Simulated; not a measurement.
# How far is this CdO2 from the hull?

The calculation used DFT PBE, scalar-relativistic, plane waves, PAW. All cells share a 420 eV cutoff and Γ-centred k meshes spaced about 0.3 Å⁻¹ or finer (0.25 for metals, 2π included). No spin polarisation.

Formation energies are uncorrected and refer to the elements' standard structures at the same level (O₂ as a molecule).

These are static total energies at zero pressure.

The competitors are the elements and 2 reference phases of this chemical system (from databases or known types: CdO, CdO2), relaxed at the same level; other known phases may be missing.

The candidate was reached from: a cell proposed by chemical analogy.

```xyz
12
Lattice="5.3893 0.0000 0.0000 0.0000 5.3893 0.0000 0.0000 0.0000 5.3893" Properties=species:S:1:pos:R:3 pbc="T T T"
Cd    2.6947    0.0000    0.0000
Cd    0.0000    0.0000    2.6947
Cd    0.0000    2.6947    0.0000
Cd    2.6947    2.6947    2.6947
O     0.4322    2.2625    3.1268
O     2.2625    3.1268    0.4322
O     3.1268    0.4322    2.2625
O     4.9572    4.9572    4.9572
O     0.4322    0.4322    0.4322
O     2.2625    4.9572    3.1268
O     3.1268    2.2625    4.9572
O     4.9572    3.1268    2.2625
```

The lowest competing mixture at this composition:

| phase | space group | source | share of atoms | ΔE_f (eV/atom) |
| --- | --- | --- | --- | --- |
| O₂ gas | - | element | 0.3333 | 0.000 |
| CdO | Fm-3m (No. 225) | textbook type | 0.6667 | -1.010 |

Task: What are the hull's energy here, the candidate's formation energy and its margin?

Result: The hull lies at -0.673 eV/atom, the weighted sum of the last column. The candidate has -0.519 eV/atom, which is 154 meV/atom above it. The same end was reached from a Materials Project cell. At finite temperature the entropy of the gas favours decomposition further. It has the pyrite type. It holds O–O pairs (shortest 1.50 Å, as in peroxide).
